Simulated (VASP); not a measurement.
## PbO (Litharge) under changes of volume

One of the cells (18.941 Å³/atom); the others are scaled copies at fixed shape and fractional positions:

```xyz
4
Lattice="3.9467 0.0000 0.0000 0.0000 3.9467 0.0000 0.0000 0.0000 4.8639" Properties=species:S:1:pos:R:3 pbc="T T T"
Pb    1.9734    0.0000    3.6838
Pb    0.0000    1.9734    1.1802
O     1.9734    1.9734    0.0000
O     0.0000    0.0000    0.0000
```

* Program: VASP 6.6.1
* Functional: LDA
* Potentials or basis: VASP PAW LDA potentials, release 64 (Pb_d, O)
* Cutoff: 520 eV
* k mesh: 6 × 6 × 6
* Occupations: gaussian, width 0.02 eV
* Spin: no spin polarisation

```tsv
volume (Å³/atom)	energy over the lowest point (meV/atom)	pressure (GPa)	gap on the mesh (eV)	largest force (eV/Å)
18.183	10.64	4.3	0.94	0.606
18.562	2.84	2.0	0.98	0.296
18.941	0.00	0.1	1.02	0.008
19.319	1.62	-1.7	1.05	0.259
19.698	?	?	?	?
```

**Question.** What does the run at 19.698 Å³/atom give?

**Answer.** Energy over the lowest point 7.24 meV/atom; pressure -3.3 GPa; gap on the mesh 1.08 eV; largest force 0.507 eV/Å.

Worked out: A Birch-Murnaghan fit of order 2 (a polynomial in V^(-2/3)) to the other rows has its minimum at 18.99 Å³/atom with B0 = V·E''(V) = 94 GPa at fixed shape and positions, which overstates the stiffness. It gives 7.30 meV/atom at 19.698 Å³/atom, against the run's 7.24, and -dE/dV = -3.2 GPa, against -3.3. A straight line through the other rows of the gap, of slope 1.83 eV per unit of ln V, extrapolates to 1.09 eV, against the run's 1.08.

Energies are extrapolated to zero smearing.

Caveats: spin-orbit coupling is left out, which as a rule narrows the gap of such compounds by several tenths of an eV.

A mesh can miss the band edges.

Time and hardware: 5 timed runs behind this (LDA equation of state; inputs of 4 atoms) took 26 to 31 s of wall time each (median 28 s), on 2 MPI ranks of Intel Xeon Platinum 8375C (Ice Lake). Launch command: `mpirun -np 2 vasp_std > vasp.out`. The hosts were shared with other jobs.
